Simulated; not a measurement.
# How far is PAW off for NbPd₃?

```xyz
4
Lattice="-1.9605 1.9605 4.0324 1.9605 -1.9605 4.0324 1.9605 1.9605 -4.0324" Properties=species:S:1:pos:R:3 pbc="T T T"
Nb    0.0000    0.0000    0.0000
Pd    0.0000    1.9605    2.0162
Pd    1.9605    0.0000    2.0162
Pd    0.0000    0.0000    4.0324
```

Atoms are numbered in the order listed.

The geometry is COD entry 1522416, unchecked; take it as a test cell. The listed cell was then made from it by scaling, straining or moving an atom.

Spin polarisation is left out, and whether a magnetic state lies lower isn't shown here.

All numbers are computed: DFT, LDA, PAW with the program's default frozen-core files, scalar-relativistic; DFT, LDA, all-electron PAW with datasets made for the crystal, scalar-relativistic; DFT, LDA, all-electron LAPW, scalar-relativistic.

For PAW: a Γ-centred 15×15×15 k mesh, Fermi–Dirac smearing of 0.03 eV, cutoff 420 eV, no spin polarisation; the PAW files were made with PBE, and the program remakes their frozen cores for this functional. The crystal-made all-electron datasets (AE datasets) take a cutoff of 260 eV at this cell. LAPW targets a basis error of 0.5 meV/atom. The runs share mesh, smearing and spin set-up. Plane-wave (PAW) pressures include the program's estimate of the Pulay term.

Stress and pressure are positive in compression.

The change that made this cell: volume scaled by 1.04.

No spin–orbit coupling: at heavy atoms the gradients can be off by tens of per cent for that reason.

In a metal, gradients converge slowly with the k mesh: the values move by tens of per cent from one mesh to another, at times in sign, so only the comparison on one mesh counts.

```csv
quantity,PAW,AE datasets,LAPW
pressure (GPa),-12.35,-12.36,-12.36
stress xx (GPa),-12.30,-12.31,-12.31
stress zz (GPa),-12.45,-12.46,-12.46
largest principal field gradient Vzz at Nb1 (10²¹ V/m²),-2.06,-2.11,–
largest principal field gradient Vzz at Pd2 (10²¹ V/m²),1.48,1.47,–
largest principal field gradient Vzz at Pd4 (10²¹ V/m²),-11.06,-11.11,–
```

PAW's pressure differs from the LAPW value by about 0.01 GPa or less.

Run times: 3 timed runs behind this (inputs of 4 atoms) took 32 s to 8.6 min of wall time each, on one thread of Arm Neoverse V1. Launch command: `dft run input.yaml --threads 1 --pin off --max-ram 4096MiB --backend cpu --events-out ev --progress --plain --runs-dir out`. The hosts were shared, and the program was a development build.
